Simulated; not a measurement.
Crystal: ThSb.

```
Th Sb
1.0
     0.00000    3.15900    3.15900
     3.15900    0.00000    3.15900
     3.15900    3.15900    0.00000
Th Sb
1 1
Direct
  0.00000 0.00000 0.00000
  0.50000 0.50000 0.50000
```

| Quantity | Value |
| --- | --- |
| Program | unnamed code |
| Task | relaxation of cell and atoms |
| Functional | r2SCAN |
| Potentials or basis | built-in PAW |
| Cutoff | 500 eV (not typed: the program's choice for these potentials) |
| k mesh | 7 × 7 × 7 |
| Occupations | fermi-dirac, width 0.05 eV |
| Spin | no spin polarisation |

At the start: volume 31.52 Å³/atom.

Q: Where does the relaxation end?

A: It ends after 4 steps and the volume is 32.40 Å³/atom (+2.8 %); space group Fm-3m (No. 225, to 0.05 Å).

The path:
| step | energy change (eV) | largest force (eV/Å) | volume (Å³) |
| --- | --- | --- | --- |
| 1 | 0.0000 | 0.0000 | 63.05 |
| 2 | -0.0125 | 0.0000 | 64.92 |
| 3 | -0.0126 | 0.0000 | 64.80 |
| 4 | -0.0129 | 0.0000 | 64.80 |

Final structure:
```cif
data_structure
_symmetry_space_group_name_H-M 'P 1'
_symmetry_Int_Tables_number 1
_cell_length_a 4.5085
_cell_length_b 4.5085
_cell_length_c 4.5085
_cell_angle_alpha 60.000
_cell_angle_beta 60.000
_cell_angle_gamma 60.000
_cell_volume 64.80
loop_
_atom_site_label
_atom_site_type_symbol
_atom_site_fract_x
_atom_site_fract_y
_atom_site_fract_z
_atom_site_occupancy
Th1 Th 0.00000 0.00000 0.00000 1
Sb1 Sb 0.50000 0.50000 0.50000 1
```

Caveat: the magnetic or orbital state may not be the lowest; the plane-wave basis is chosen anew once the cell has moved, so the energies of steps on either side of that aren't comparable; the PAW data sets come from PBE, with cores solved anew for the run's functional, which leaves a small shift of forces and pressure.

The r2SCAN cell relaxation behind this (2 atoms in its input) needed 13 s of wall time on 2 threads of Arm Neoverse V1, with a peak memory of 0.56 GiB. The command was `dft run input.yaml --threads 2 --pin off --max-ram 5632MiB --backend cpu --events-out ev --progress --plain --runs-dir out`. The host was shared with other jobs. The program was a development build.
